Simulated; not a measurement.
Crystal: EuAl2Ga2.

```
Eu Ga Al
1.0
    -2.13615    2.13615    5.48061
     2.13615   -2.13615    5.48061
     2.13615    2.13615   -5.48061
Eu Ga Al
1 2 2
Direct
  0.00000 0.00000 0.00000
  0.38588 0.38588 0.00000
  0.61412 0.61412 0.00000
  0.25000 0.75000 0.50000
  0.75000 0.25000 0.50000
```

The cell is a database's computed one.

Base run:

```yaml
Program: an electronic-structure code
Functional: PBE
Potentials_or_basis: built-in PAW
Cutoff: "420 eV (not typed: the program's choice for these potentials)"
k_mesh: 9 × 9 × 9
Occupations: fermi-dirac, width 0.05 eV
Spin: no spin polarisation
```

Its results: band gap on the k mesh none (metal or under the smearing width); pressure -1.5 GPa; largest force 0.233 eV/Å.

Q: The run is repeated on the same cell with these changes: spin from no spin polarisation to collinear spin, ferromagnetic start. What comes out?

A: Band gap on the k mesh none (metal or under the smearing width); pressure 1.1 GPa; net moment 6.99 μB per cell; site moments Eu +6.77; Ga -0.01; Al -0.01 μB; largest force 0.101 eV/Å.

Caveats: without U or exact exchange the f levels are misplaced, which can close gaps and shift moments and volumes; spin-orbit coupling is left out, which moves the levels of the heavy elements (some runs).

Of two timed runs behind this (PBE single point; inputs of 5 atoms), the shorter needed 12 s of wall time and the longer 26 s, on 2 threads of Arm Neoverse V2. Launch command: `dft run input.yaml --threads 2 --pin off --max-ram 5632MiB --backend cpu --events-out ev --progress --plain --runs-dir out`. The hosts were shared with other jobs. The program was a development build.
